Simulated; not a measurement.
Size and volume across substitutions in Ti

The calculation used DFT PBE, scalar-relativistic, plane waves, PAW. Settings: 420 eV cutoff, 18×18×18 k-mesh, Gaussian smearing of 0.10 eV, no spin polarisation.

The relaxed crystal:

```
CELL_PARAMETERS angstrom
0.00000 2.05602 2.05602
2.05602 0.00000 2.05602
2.05602 2.05602 0.00000
ATOMIC_POSITIONS crystal
Ti 0.00000 0.00000 0.00000
```

The Ti site (1 of 1 atom in the primitive cell) was filled with other elements, and cell and atoms were relaxed; all kept the space group, which the relaxation cannot lower (axis ratios that it leaves free still change). L is the cube root of the primitive cell's volume, r the tabulated covalent radius (Cordero; sp³ for C, low spin for Mn, Fe and Co). The settings named are the parent's; mesh and smearing follow each cell.

Spin-orbit coupling is left out, which matters for the bands and energies of heavy elements.

```
element r (Å) V (Å³/atom) L (Å) gap (eV)  ΔH_f (eV/atom)
     Si   1.11        14.54  2.441     metal           0.530
     Ge   1.20        19.54  2.694     metal           0.328
     Ir   1.41        14.50  2.438     metal           0.002
     Ti   1.60        17.38  2.590     metal           0.058
     Zr   1.75        23.19  2.852     metal           0.040
     Hf   1.75        22.57  2.826     metal           0.074
```

Energies of formation count from the elements' standard states in the same functional (gases as molecules, bromine and mercury as crystals, carbon as graphite, phosphorus as black phosphorus), at zero temperature and without zero-point motion.

Problem. Estimate the volume per atom with Pb (r = 1.46 Å) from a straight line of L against r. How good is the estimate?

Solution. Least squares gives L = 1.965 + 0.459 r (Å), with an rms miss of 0.119 Å, so L = 2.636 Å and V = L³/1 = 18.31 Å³/atom. The calculation gives 32.05 Å³/atom: the estimate is off by -42.9 % (0.541 Å in L), more than the line's rms miss. One radius scale is a crude guide here: covalent radii are averages over molecular and coordination compounds and ignore charge transfer, moments and the kind of bonding, which can differ among these elements. Pb shares its group with Si, Ge, so it has as many valence electrons, though the shells beneath differ.

Problem. And its gap and formation energy?

Solution. Pb is a metal, with ΔH_f = -0.006 eV/atom, the lowest of this series. A negative value alone doesn't make it stable against other structures or compounds.

Run times: 14 of the runs behind this took 1.4 to 16 s of wall time each (median 8.7 s), on 1 to 4 threads of various AMD EPYC, Arm Neoverse and Intel Xeon processors (where recorded). Some hosts were shared with other jobs. The program was a development build.
